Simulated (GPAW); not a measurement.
A run of GPAW 26.7.0:

The input run.py:

```python
from ase.dft.bandgap import bandgap
from ase.io import read, write
from ase.units import GPa
from gpaw import GPAW, PW

atoms = read('POSCAR')
atoms.set_initial_magnetic_moments([1.0, 1.0])

calc = GPAW(mode=PW(600),
            xc='PBE',
            kpts={'size': (9, 9, 9), 'gamma': True},
            occupations={'name': 'methfessel-paxton', 'order': 0, 'width': 0.020999999999999998},
            nbands=27,
            convergence={'density': 1e-05, 'energy': 1e-05},
            maxiter=150,
            txt='gpaw.txt')
atoms.calc = calc
energy = atoms.get_potential_energy()
forces = atoms.get_forces()
stress = atoms.get_stress()
calc.write('gs.gpw')
write('result.traj', atoms)
print(f'Energy: {energy:.6f} eV')
print('Forces (eV/A):')
print(forces.round(4))
print('Stress (GPa):', (stress / GPa).round(3))
print('Moments:', calc.get_magnetic_moments().round(3))
print('Fermi level:', round(calc.get_fermi_level(), 4), 'eV')
print(f'Gap: {bandgap(calc)[0]:.4f} eV, direct: {bandgap(calc, direct=True)[0]:.4f} eV')
```

The input POSCAR:

```
TiNi
1.0
    2.9880661300      0.0000000000      0.0000000000
    0.0000000000      2.9880661300      0.0000000000
    0.0000000000      0.0000000000      2.9880661300
Ni Ti
1 1
Direct
    0.0000000000      0.0000000000      0.0000000000
    0.5000000000      0.5000000000      0.5000000000
```

Potentials or basis: GPAW PAW data sets (gpaw-data 1.2.1), pw.

Launch:

```console
$ OMP_NUM_THREADS=1 python run.py
```

Hardware: 1 thread of Arm Neoverse V1, with other jobs on the host.

**Question.** How long does it take, and how much memory?

**Answer.** It took 52 s on 1 thread of Arm Neoverse V1 (shared host), peak memory 0.17 GiB. Counts: scf iterations 15, plane waves 905, bands 27, k points 35.
